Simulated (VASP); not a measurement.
# GaN (P6_3mc) in VASP: notebook

The runs below take GaN through band structure, optical spectrum, with PBE+TS, PBE-EpsX.

All numbers are computed with VASP 6.6.1; they aren't measurements. Logs are shortened: lines on timing, memory, paths and dates and some standing lists are left out, and cuts for length are marked.

## 1. The undisturbed crystal

Symmetry: P6_3mc, No. 186, hexagonal system. The conventional cell has a = 3.180 Å, b = 3.180 Å, c = 5.166 Å, α = 90.00°, β = 90.00°, γ = 120.00°. Around Ga (site symmetry 3m) lie 4 N at 1.94 to 1.95 Å. Around N (site symmetry 3m) lie 4 Ga at 1.94 to 1.95 Å.

## 2. Band structure, PBE+TS, spin-orbit coupling, no magnetisation (cell strained at random at fixed volume)

run.py reads:

```python
from ase.calculators.vasp import Vasp
from ase.dft.bandgap import bandgap
from ase.io import read

atoms = read('GaN.cif')
calc = Vasp(
    directory='calc',
    xc='pbe',
    pp='PBE',
    setups='materialsproject',
    prec='Accurate',
    encut=520,
    ediff=1e-06,
    ismear=-1,
    sigma=0.1,
    lreal=False,
    lasph=True,
    nelm=100,
    algo='Fast',
    isif=2,
    lwave=False,
    lcharg=True,
    lnoncollinear=True,
    lorbit=11,
    lsorbit=True,
    gga_compat=False,
    ivdw=2,
    kpts=[9, 10, 5],
    gamma=True,
)
atoms.calc = calc

print('energy (eV):', atoms.get_potential_energy())
print('free energy (eV):', atoms.get_potential_energy(force_consistent=True))
efermi = calc.get_fermi_level()
print('Fermi level (eV):', efermi)
path = atoms.cell.bandpath(npoints=60, eps=1e-4)
print('path:', path.path)
calc.set(kpts=path.kpts, reciprocal=True, icharg=11, isym=0, lcharg=False)
calc.calculate(atoms)
print('gap on the path (eV):', bandgap(calc, efermi=efermi)[0])
print('direct gap on the path (eV):', bandgap(calc, efermi=efermi, direct=True)[0])
```

GaN.cif reads:

```cif
data_GaN
_cell_length_a 3.22153466
_cell_length_b 3.15480436
_cell_length_c 5.12671104
_cell_angle_alpha 89.56176004
_cell_angle_beta 89.55267241
_cell_angle_gamma 119.72749433
_space_group_name_H-M_alt 'P1'
_space_group_name_Hall 'P 1'
_space_group_IT_number 1
loop_
_space_group_symop_operation_xyz
'x,y,z'
loop_
_atom_site_label
_atom_site_type_symbol
_atom_site_symmetry_multiplicity
_atom_site_Wyckoff_symbol
_atom_site_fract_x
_atom_site_fract_y
_atom_site_fract_z
_atom_site_occupancy
Ga1 Ga 1 a 0.6666666667 0.3333333333 0.5000000000 1
Ga2 Ga 1 a 0.3333333333 0.6666666667 0.0000000000 1
N1 N 1 a 0.6666666667 0.3333333333 0.8750000000 1
N2 N 1 a 0.3333333333 0.6666666667 0.3750000000 1
```

Potentials or basis: VASP PAW PBE potentials, release 64 (Ga_d, N).

Launch:

```
$ python run.py
```

What it wrote:

```text
energy (eV): -25.413820400000002
free energy (eV): -25.41382123
Fermi level (eV): 6.53809987
path: XGY,LGZ,NGM,RG
gap on the path (eV): 1.9292999999999996
direct gap on the path (eV): 1.9292999999999996
```

OUTCAR:

```text
ENCUT = 520.000000
   EDIFF = 1.00e-06
   GGA = PE
   PREC = Accurate
   ICHARG = 11
   ISIF = 2
   ISMEAR = -1
   ISYM = 0
   LORBIT = 11
   NELM = 100
   IVDW = 2
   LASPH = .TRUE.
   LSORBIT = .TRUE.
   LNONCOLLINEAR = .TRUE.
   LREAL = .FALSE.
  IVDW =   2

 ion  position               nearest neighbor table
   1  0.667  0.333  0.500-   3 1.92   4 1.94   4 1.95   4 1.96
   2  0.333  0.667  0.000-   4 1.92   3 1.93   3 1.95   3 1.98
   3  0.667  0.333  0.875-   1 1.92   2 1.93   2 1.95   2 1.98
   4  0.333  0.667  0.375-   2 1.92   1 1.94   1 1.95   1 1.96

IMPORTANT INFORMATION: All symmetrisations will be switched off!
NOSYMM: (Re-)initialisation of all symmetry stuff for point group C_1.

----------------------------------------------------------------------------------------

                                     Primitive cell

  volume of cell :      45.2417

  direct lattice vectors                    reciprocal lattice vectors
     3.221534660  0.000000000  0.000000000     0.310411064  0.177252817 -0.004775456
    -1.564389996  2.739612106  0.000000000     0.000000000  0.365015178 -0.004842854
     0.040025566  0.068010794  5.126103644     0.000000000  0.000000000  0.195079942

  length of vectors
     3.221534660  3.154804360  5.126711040     0.357486216  0.365047303  0.195079942

  position of ions in fractional coordinates (direct lattice)
     0.666666667  0.333333333  0.500000000
     0.333333333  0.666666667  0.000000000
     0.666666667  0.333333333  0.875000000
     0.333333333  0.666666667  0.375000000

  ion indices of the primitive-cell ions
   primitive index   ion index
                 1           1
                 2           2
                 3           3
                 4           4

----------------------------------------------------------------------------------------

 KPOINTS: KPOINTS created by Atomic Simulation Env

Read explicit list of k-points.

 Found     60 k-points:

 Following reciprocal coordinates:
            Coordinates               Weight
  0.000000  0.000000 -0.500000      0.016667
  0.000000  0.000000 -0.375000      0.016667
  0.000000  0.000000 -0.250000      0.016667
  0.000000  0.000000 -0.125000      0.016667
  0.000000  0.000000  0.000000      0.016667
  0.062500 -0.062500  0.000000      0.016667
[... 16 lines left out ...]
  0.000000  0.000000  0.000000      0.016667
 -0.062500  0.000000  0.000000      0.016667
 [... further k-points ...]
   k-points           NKPTS =     60   k-points in BZ     NKDIM =     60   number of bands    NBANDS=     48
   number of dos      NEDOS =    301   number of ions     NIONS =      4
   total plane-waves  NPLWV =  23040
   dimension x,y,z NGX =    24 NGY =   24 NGZ =   40
   dimension x,y,z NGXF=    48 NGYF=   48 NGZF=   80
   ions per type =               2   2
   NGX,Y,Z   is equivalent  to a cutoff of  12.39, 12.65, 12.97 a.u.
   NGXF,Y,Z  is equivalent  to a cutoff of  24.77, 25.29, 25.94 a.u.
 SYSTEM =  unknown system
   PREC   = accura    normal or accurate (medium, high low for compatibility)
   ISTART =      0    job   : 0-new  1-cont  2-samecut
   ICHARG =     11    charge: 1-file 2-atom 10-const
   ISPIN  =      1    spin polarized calculation?
[... 57 lines left out ...]
 Fermi energy:         6.5060546907

 k-point     1 :       0.0000    0.0000   -0.5000
  band No.  band energies     occupation
      1     -10.0521      1.00000
      2     -10.0521      1.00000
      3     -10.0465      1.00000
      4     -10.0465      1.00000
      5      -8.1872      1.00000
      6      -8.1872      1.00000
[... 1213 lines left out ...]
     47      16.5673      0.00000
     48      16.6492      0.00000

 [... further k-points ...]

------------------------ aborting loop because EDIFF is reached ----------------------------------------

  Hirshfeld charges:
            ion         q(e)
   ------------------------------
      1     Ga       0.51747498
      2     Ga       0.51743644
      3     N       -0.51760727
      4     N       -0.51730415

  Tkatchenko/Scheffler method for vdW energy calculation

  Number of pair interactions contributing to vdW energy:  115826

  Edisp (eV):   -1.10143

  FORCE on cell =-STRESS in cart. coord.  units (eV):
  Direction    XX          YY          ZZ          XY          YZ          ZX
  --------------------------------------------------------------------------------------
  -------------------------------------------------------------------------------------
  Total       9.28613    10.19634     5.94232    -0.41472    -0.39860    -0.23197
  in kB     328.85606   361.09006   210.43970   -14.68672   -14.11590    -8.21484
  external pressure =      300.13 kB  Pullay stress =        0.00 kB

 VOLUME and BASIS-vectors are now :
 -----------------------------------------------------------------------------
  energy-cutoff  :      520.00
  volume of cell :       45.24
      direct lattice vectors                 reciprocal lattice vectors
     3.221534660  0.000000000  0.000000000     0.310411064  0.177252817 -0.004775456
    -1.564389996  2.739612106  0.000000000     0.000000000  0.365015178 -0.004842854
     0.040025566  0.068010794  5.126103644     0.000000000  0.000000000  0.195079942

 POSITION                                       TOTAL-FORCE (eV/Angst)
 -----------------------------------------------------------------------------------
      1.64624      0.94721      2.56305         0.081251      0.040817      0.393532
      0.03092      1.82641      0.00000        -0.129266     -0.185695      0.412522
      1.66125      0.97271      4.48534         0.155680      0.233025     -0.428520
      0.04593      1.85191      1.92229        -0.107666     -0.088147     -0.377534
 -----------------------------------------------------------------------------------
    total drift:                                0.003428      0.025846     -0.352843

  FREE ENERGIE OF THE ION-ELECTRON SYSTEM (eV)
  ---------------------------------------------------
  free  energy   TOTEN  =       -20.0667701343 eV

  energy  without entropy=      -20.0667324929  energy(sigma->0) =      -20.06675131

 Spin-Orbit-Coupling matrix elements

 Ion:    1  E_soc:     -0.0103118
 l=   1
     0.0000000    -0.0008890    -0.0009249
    -0.0008890     0.0000000    -0.0008974
    -0.0009249    -0.0008974     0.0000000
 l=   2
     0.0000000    -0.0001608     0.0000000    -0.0001607    -0.0006667
    -0.0001608     0.0000000    -0.0004904    -0.0001583    -0.0001603
     0.0000000    -0.0004904     0.0000000    -0.0004880     0.0000000
    -0.0001607    -0.0001583    -0.0004880     0.0000000    -0.0001594
    -0.0006667    -0.0001603     0.0000000    -0.0001594     0.0000000
 l=   3
     0.0000000     0.0000000     0.0000000     0.0000000     0.0000000     0.0000000     0.0000000
     0.0000000     0.0000000     0.0000000     0.0000000     0.0000000     0.0000000     0.0000000
     0.0000000     0.0000000     0.0000000     0.0000000     0.0000000     0.0000000     0.0000000
     0.0000000     0.0000000     0.0000000     0.0000000     0.0000000     0.0000000     0.0000000
[... 49 lines left out ...]
 l=   2
     0.0000000     0.0000000     0.0000000     0.0000000     0.0000000
     0.0000000     0.0000000     0.0000000     0.0000000     0.0000000
     0.0000000     0.0000000     0.0000000     0.0000000     0.0000000
     0.0000000     0.0000000     0.0000000     0.0000000     0.0000000
     0.0000000     0.0000000     0.0000000     0.0000000     0.0000000
 l=   3
     0.0000000     0.0000000     0.0000000     0.0000000     0.0000000     0.0000000     0.0000000
     0.0000000     0.0000000     0.0000000     0.0000000     0.0000000     0.0000000     0.0000000
     0.0000000     0.0000000     0.0000000     0.0000000     0.0000000     0.0000000     0.0000000
     0.0000000     0.0000000     0.0000000     0.0000000     0.0000000     0.0000000     0.0000000
     0.0000000     0.0000000     0.0000000     0.0000000     0.0000000     0.0000000     0.0000000
     0.0000000     0.0000000     0.0000000     0.0000000     0.0000000     0.0000000     0.0000000
     0.0000000     0.0000000     0.0000000     0.0000000     0.0000000     0.0000000     0.0000000

 total charge

# of ion       s       p       d       tot
------------------------------------------
    1        0.718   0.799  10.249  11.765
    2        0.717   0.800  10.250  11.766
    3        1.176   2.777   0.000   3.953
    4        1.176   2.776   0.000   3.952
--------------------------------------------------
tot          3.787   7.151  20.498  31.437

 magnetization (x)

# of ion       s       p       d       tot
------------------------------------------
    1       -0.000  -0.000   0.000  -0.000
    2       -0.000  -0.000   0.000  -0.000
    3       -0.000   0.000   0.000   0.000
    4       -0.000   0.000   0.000   0.000
--------------------------------------------------
tot         -0.000   0.000   0.000  -0.000

 magnetization (y)

# of ion       s       p       d       tot
------------------------------------------
    1        0.000   0.000  -0.000   0.000
    2       -0.000   0.000   0.000  -0.000
    3       -0.000  -0.000   0.000  -0.000
    4        0.000  -0.000   0.000  -0.000
--------------------------------------------------
tot          0.000  -0.000  -0.000  -0.000

 magnetization (z)

# of ion       s       p       d       tot
------------------------------------------
    1       -0.000   0.000   0.000   0.000
    2        0.000  -0.000  -0.000  -0.000
    3        0.000   0.000   0.000   0.000
    4       -0.000  -0.000   0.000  -0.000
--------------------------------------------------
tot          0.000   0.000  -0.000   0.000
```

INCAR:

```text
ENCUT = 520.000000
SIGMA = 0.100000
EDIFF = 1.00e-06
ALGO = Fast
GGA = PE
PREC = Accurate
ICHARG = 11
ISIF = 2
ISMEAR = -1
ISYM = 0
LORBIT = 11
NELM = 100
IVDW = 2
LASPH = .TRUE.
LCHARG = .FALSE.
LWAVE = .FALSE.
LSORBIT = .TRUE.
LNONCOLLINEAR = .TRUE.
GGA_COMPAT = .FALSE.
LREAL = .FALSE.
```

Run time: 20 min. Hardware: 1 thread of Intel Xeon 6975P-C (Granite Rapids), shared host; peak memory 0.35 GiB.

Results:

| Quantity | Value |
| --- | --- |
| Dispersion energy per atom | -0.275 eV |

Caveat: the log is that of the step along the path at fixed density, whose energy, stress, charges and moments have no meaning.

(Part 1 of 2 ends here.)
